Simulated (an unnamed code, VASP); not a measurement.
# AlPt: VASP beside the unnamed code

```
CELL_PARAMETERS angstrom
3.13223 0.00000 0.00000
0.00000 3.13223 0.00000
0.00000 0.00000 3.13223
ATOMIC_POSITIONS crystal
Pt 0.50000 0.50000 0.50000
Al 0.00000 0.00000 0.00000
```

Change from the starting cell: volume scaled by 1.04.

Alike in both runs: task single point; functional PBE; k mesh 9 × 9 × 9; occupations fermi-dirac, width 0.05 eV; no spin polarisation.

|  | VASP | unnamed code |
| --- | --- | --- |
| version | VASP 6.6.1 | unnamed code |
| potentials or method | VASP PAW PBE potentials, release 64 (Pt, Al) | unnamed-code PAW |
| plane-wave cutoff (eV) | 520 | 420 |
| valence electrons in the cell | 13 | 21 |

|  | VASP | unnamed code | unnamed code less VASP |
| --- | --- | --- | --- |
| gap on the k mesh at the Fermi level (eV) | none | none | - |
| pressure (GPa) | -7.0 | -6.8 | +0.17 |

A gap of «none» marks a metal or a gap that the smearing closes. The two sets of potentials don't hold the same shells in valence.

Spin-orbit coupling is left out, which matters for the levels of Pt.

How long it took:

- unnamed code: 1.4 s of wall time on 2 threads of an Intel Xeon at 2.7 GHz, started by `dft run input.yaml --threads 2 --pin off --max-ram 5120MiB --backend cpu --events-out ev --progress --plain --runs-dir out`.

Each time is that of a single run on a shared host, so it is rough. A time includes anything else that the run computed. The unnamed code was a development build. These times show the scale of the cost.
